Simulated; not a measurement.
## GaAs: generalised stacking fault

Level of theory: DFT PBE, scalar-relativistic, plane waves, PAW. Cutoff 420 eV, Γ-centred 9×9×4 k-points, Gaussian smearing of 0.03 eV. No spin polarisation. Energies are free energies at this smearing, counted from the undisturbed cell; pressure is positive in compression.

Zero of the scan (relaxed at this level):

```
Ga As
1.0
     2.87269   -2.87269    0.00000
     2.87269    0.00000   -2.87269
     5.74538    5.74538    5.74538
Ga As
3 3
Direct
  0.00000 0.00000 0.79170
  0.33333 0.33333 0.45837
  0.66667 0.66667 0.12503
  0.66667 0.66667 0.87503
  0.00000 0.00000 0.54170
  0.33333 0.33333 0.20837
```

The cut lies on the cell's a–b face, a (1 -1 1) plane (indices in the standard cell, whose axes needn't be the Cartesian ones shown) of area 14.29 Å², between layers 2.49 Å apart. Vector c is tilted by f times 1·a + 0·b (length 4.063 Å) with the atoms' Cartesian places fixed: one unrelaxed fault a cell.

**Question.** Over the sampled range (0.0000 to 0.5000), is the undisturbed cell the lowest point?

**Answer.** Yes, every other sampled point lies higher.

**Question.** Does the gap on the k-mesh survive along the scan?

**Answer.** It is 0.16 eV in the undisturbed cell and reads zero at f = 0.3000, 0.4000, 0.5000.

The scan:

```tsv
f	γ (mJ/m²)
0.0000	0
0.1000	70
0.2000	286
0.3000	629
0.4000	981
0.5000	1139
```

Cost: 6 runs of about 8.2 core-minutes in all, on AMD EPYC 7R43 (Zen 3) (shared hosts).